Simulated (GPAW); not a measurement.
TiS: RPA correlation energy with PBE+U

Crystal: TiS.

```
Ti S
1.0
     3.26717    0.00000    0.00000
    -1.63359    2.82945    0.00000
     0.00000    0.00000    3.21706
Ti S
1 1
Direct
  0.66667 0.33333 0.00000
  0.00000 0.00000 0.50000
```

The cell comes from a database or a generator and needn't be the stable form of this composition.

| Property | Result |
| --- | --- |
| Program | GPAW 26.7.0 |
| Task | RPA correlation energy |
| Functional | PBE |
| Potentials or basis | GPAW PAW data sets (gpaw-data 1.2.1), newer versions |
| Cutoff | 450 eV |
| Basis | pw |
| k mesh | 3 × 3 × 3 |
| Occupations | fermi-dirac, width 0.05 eV |
| Spin | no spin polarisation |
| Hubbard terms | Ti d U = 5 eV |
| Response ecut | 200 eV |
| Kernel | rALDA |
| Kernel average | wavevector |
| Over volumes | no |
| N frequencies | 6 |
| Maxiter | 80 |
| Skip gamma | yes |
| Response ecuts | [128.0, 160.0, 200] eV |
| Data set | S v3 |

- Band gap on the k mesh, mean-field level: none (metal or under the smearing width)

Run time: 2.5 min on 1 thread of Intel(R) Xeon(R) 6975P-C (Granite Rapids) (shared host), peak memory 0.48 GiB.

Caveat: the k mesh is coarse (spacing up to 0.74 Å⁻¹), so the values aren't converged; response on these states lacks terms of the Hamiltonian; RPA of a metal hangs on this mesh; U without spin polarisation on a metal has little footing.
